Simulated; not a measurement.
LaS:

```
CELL_PARAMETERS angstrom
0.00000 2.92700 2.92700
2.92700 0.00000 2.92700
2.92700 2.92700 0.00000
ATOMIC_POSITIONS crystal
La 0.00000 0.00000 0.00000
S 0.50000 0.50000 0.50000
```

- Program: an electronic-structure code
- Task: relaxation of cell and atoms
- Functional: revPBE
- Potentials or basis: all-electron LAPW, scalar-relativistic
- Basis error allowed: 0.001 eV/atom
- k mesh: 8 × 8 × 8
- Occupations: fermi-dirac, width 0.05 eV
- Spin: no spin polarisation

At the start: volume 25.08 Å³/atom.

Q: Where does the relaxation end?

A: Over 4 steps the energy falls by 6.7 meV/atom and the volume is 25.91 Å³/atom (+3.3 %); space group Fm-3m (No. 225, to 0.05 Å).

Step by step:
```
step  energy change (eV)  largest force (eV/Å)  volume (Å³)
   1              0.0000                0.0000        50.15
   2             -0.0134                0.0000        51.94
   3             -0.0134                0.0000        51.83
   4             -0.0134                0.0000        51.83
```

Final structure:
```
CELL_PARAMETERS angstrom
0.00000 2.95919 2.95919
2.95919 0.00000 2.95919
2.95919 2.95919 0.00000
ATOMIC_POSITIONS crystal
La 0.00000 0.00000 0.00000
S 0.50000 0.50000 0.50000
```

Time and hardware: the revPBE cell relaxation behind this (2 atoms in its input) needed 11 s of wall time on 2 threads of Arm Neoverse V1, with a peak memory of 0.28 GiB. Launch command: `dft run input.yaml --threads 2 --pin off --max-ram 6144MiB --backend cpu --events-out ev --progress --plain --runs-dir out`. The host was shared with other jobs. The program was a development build.
